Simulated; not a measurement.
## Computed properties of LiMoO2

```xyz
4
Lattice="1.3846 0.7994 5.3498 -1.3846 0.7994 5.3498 0.0000 -1.5988 5.3498" Properties=species:S:1:pos:R:3 pbc="T T T"
Li    0.0000    0.0000    8.0248
Mo    0.0000    0.0000    0.0000
O     0.0000    0.0000    3.9545
O     0.0000    0.0000   12.0950
```

Atoms are numbered in the order listed.

Conventional cell: a = 2.769 Å, b = 2.769 Å, c = 16.050 Å, α = 90.00°, β = 90.00°, γ = 120.00°. Li (atom 1) is surrounded by 6 O at 2.05 Å. Mo (atom 2) is surrounded by 6 O at 2.12 Å. Around O (atom 3) lie 3 Li at 2.05 Å and 3 Mo at 2.12 Å.

The cell is the one relaxed in the Materials Project (mp-19338), not relaxed further here; entries there can be hypothetical.

Spin polarisation is left out, and whether a magnetic state lies lower isn't shown here.

All numbers are computed: DFT, r2SCAN, all-electron LAPW, scalar-relativistic; DFT, r2SCAN, PAW with the program's default frozen-core files, scalar-relativistic.

For LAPW: a Γ-centred 15×15×15 k mesh, Fermi–Dirac smearing of 0.05 eV, basis error target 1 meV/atom, no spin polarisation. PAW takes a cutoff of 500 eV at this cell (files made with PBE, cores remade for this functional). The runs share mesh, smearing and spin set-up. Values come from LAPW unless marked.

```yaml
Pressure_at_this_cell: -5.9 kbar
Band_gap: "none: with an odd electron count and no spin polarisation the bands can't all be full, a metal in this set-up (spin order or a larger cell could open a gap)"
Stress_xx_yy_zz_compression_positive: -0.28, -0.28, -1.22 GPa
Largest_force: 0.0060 Ry/bohr on O3
Density_of_states_at_the_Fermi_level_0.2_eV_bin: 0.89 states/eV per cell
Löwdin_charges_with_0.14_e_of_the_cell_spilling_out_of_the_atomic_basis_so_their_sizes_and_signs_hang_on_that_basis: Li1 0.74, Mo2 0.99, O3 -0.79 e
Bader_charges_from_the_PAW_run: Li1 +0.90, Mo2 +1.65, O3 -1.28 e
Volume_per_atom: 59.9 bohr³
```

Of two timed runs behind this (inputs of 4 atoms), the shorter needed 53 s of wall time and the longer 3.3 min, on one thread of Arm Neoverse V2. Launch command: `dft run input.yaml --threads 1 --pin off --max-ram 4096MiB --backend cpu --events-out ev --progress --plain --runs-dir out`. The hosts were shared, so the times are rough. The program was a development build.
